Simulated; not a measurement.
Crystal: ZrB.

```xyz
2
Lattice="0.0000 2.3250 2.3250 2.3250 0.0000 2.3250 2.3250 2.3250 0.0000" Properties=species:S:1:pos:R:3 pbc="T T T"
Zr    0.0000    0.0000    0.0000
B     2.3250    2.3250    2.3250
```

```yaml
Program: an electronic-structure code
Task: single point
Functional: PBE
Potentials_or_basis: built-in PAW
Cutoff: "420 eV (not typed: the program's choice for these potentials)"
k_mesh: 10 × 10 × 10
Occupations: fermi-dirac, width 0.05 eV
Spin: no spin polarisation
```

On this cell: pressure 34.6 GPa; largest force zero by symmetry; band gap on the k mesh none (metal or under the smearing width).

The same run follows on a disturbed copy (atoms moved at random, drawn with an rms of 0.05 Å):

```
Zr B
1.0
     0.00000    2.32500    2.32500
     2.32500    0.00000    2.32500
     2.32500    2.32500    0.00000
Zr B
1 1
Direct
  0.99841 0.00989 0.00417
  0.50243 0.49132 0.51522
```

Task: What changes?

Result: The energy (extrapolated to zero smearing) moves by +6.3 meV/atom; pressure 34.8 GPa; largest force 0.503 eV/Å; band gap on the k mesh none (metal or under the smearing width).

Forces in eV/Å, atoms in the order of the input:
```
Zr  -0.169  0.340 -0.328
B    0.169 -0.340  0.329
```

Stress tensor (GPa, compression positive):
```
34.60  0.07 -0.07
 0.07 34.85  0.14
-0.07  0.14 34.83
```

Caveats: the pressure on the cell as given is tens of GPa (some runs).

Cost: of two timed runs behind this (PBE single point; inputs of 2 atoms), the shorter took 1.3 s of wall time and the longer 17 s, on one thread of Intel Xeon at 2.3 GHz. Launch command: `dft run input.yaml --threads 1 --pin off --max-ram 3584MiB --backend cpu --events-out ev --progress --plain --runs-dir out`. The hosts were shared, so the times are rough. The program was a development build.
